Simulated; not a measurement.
**AlGa3N4: the band gap up the ladder of functionals**

One table from this session's results is given with a row withheld; the runs are named, their logs left out.

Code: an electronic-structure code. PAW datasets, plane waves. No spin polarisation and no zero-point or thermal motion.

### Starting point

The cell was relaxed beforehand with r2SCAN.

Space group P-43m (No. 215), cubic; a = 4.465 Å in the conventional setting, 11.13 Å³ an atom. Near Al stand 4 N at 1.89 Å; near Ga stand 4 N at 1.95 Å; near N stand 1 Al at 1.89 Å and 3 Ga at 1.95 Å.

As a file:

```xyz
8
Lattice="4.4655 0.0000 0.0000 0.0000 4.4655 0.0000 0.0000 0.0000 4.4655" Properties=species:S:1:pos:R:3 pbc="T T T"
Al    0.0000    0.0000    0.0000
Ga    2.2327    2.2327    0.0000
Ga    2.2327    0.0000    2.2327
Ga    0.0000    2.2327    2.2327
N     3.3729    3.3729    1.0925
N     3.3729    1.0925    3.3729
N     1.0925    3.3729    3.3729
N     1.0925    1.0925    1.0925
```

The first run:

Input file input.yaml:

```yaml
crystal:
  lattice:
    - [4.4654645595, 0.0, 0.0]
    - [0.0, 4.4654645595, 0.0]
    - [0.0, 0.0, 4.4654645595]
  atoms:
    - { symbol: Al, position: [0.0, 0.0, 0.0] }
    - { symbol: Ga, position: [0.5, 0.5, 0.0] }
    - { symbol: Ga, position: [0.5, 0.0, 0.5] }
    - { symbol: Ga, position: [0.0, 0.5, 0.5] }
    - { symbol: "N", position: [0.7553409088, 0.7553409088, 0.2446590912] }
    - { symbol: "N", position: [0.7553409088, 0.2446590912, 0.7553409088] }
    - { symbol: "N", position: [0.2446590912, 0.7553409088, 0.7553409088] }
    - { symbol: "N", position: [0.2446590912, 0.2446590912, 0.2446590912] }
kpoints:
  mp_grid: { grid: [6, 6, 6] }
  band_path:
    path:
      - [[0.0, 0.0, 0.0], [-1.020920916799e-50, 0.5, 1.293883258091e-34], [0.5, 0.5, -3.594120161365e-34], [0.0, 0.0, 0.0], [0.5, 0.5, 0.5], [-1.020920916799e-50, 0.5, 1.293883258091e-34]]
      - [[0.5, 0.5, 0.5], [0.5, 0.5, -3.594120161365e-34]]
    npoints: 10
hamiltonian:
  xc: pbe
scf:
  occupations: { method: fermi_dirac, width: 0.02 }
  n_extra_bands: 6
output:
  forces: true
  stress: true
  eigenvalues: true
  write_density: true
  write_potential: true
  elf: true
  volumetric_format: npy
```

On the command line:

```bash
dft run input.yaml --threads 4 --pin off --max-ram 5529MiB --backend cpu --events-out ev --progress --plain --runs-dir out
```

Steps of the session up to this table: PBE bands along the symmetry lines; r2SCAN at the same geometry; HSE06; PBE+SOC; PBE0 at the same geometry.

One table of the session follows, with a row left open; its other results are not shown here.

| level | gap (eV) |
| --- | --- |
| PBE | 2.36 |
| r2SCAN | 2.82 |
| HSE06 | ? |
| PBE+SOC | 2.35 |
| PBE0 | 4.33 |

Estimate the missing values for HSE06.

**Answer.** gap (eV): 3.63. In the column «gap (eV)» it lies between r2SCAN (2.82) and PBE0 (4.33).

Meshes: PBE 6×6×6, r2SCAN 6×6×6, HSE06 4×4×4, PBE+SOC 6×6×6, PBE0 4×4×4

Against HSE06, PBE is short by 1.27 eV, at 65 % of it, and r2SCAN 78 %. PBE0 lies 0.70 eV above HSE06, which differs from it by screening the long-range exchange.

Caveats from the session: Warnings in the runs' records: stress scf threshold loose, stress exchange threshold loose.

Timing: 5 timed runs behind this (inputs of 8 atoms) took 7.4 to 73 s of wall time each (median 25 s), on 4 threads of Arm Neoverse N1. For example: PBE band structure, 7.4 s; r2SCAN single point, 10 s; HSE06 single point, 73 s; PBE0 single point, 73 s. This isn't a like-for-like benchmark. The hosts were shared, and the program was a development build.
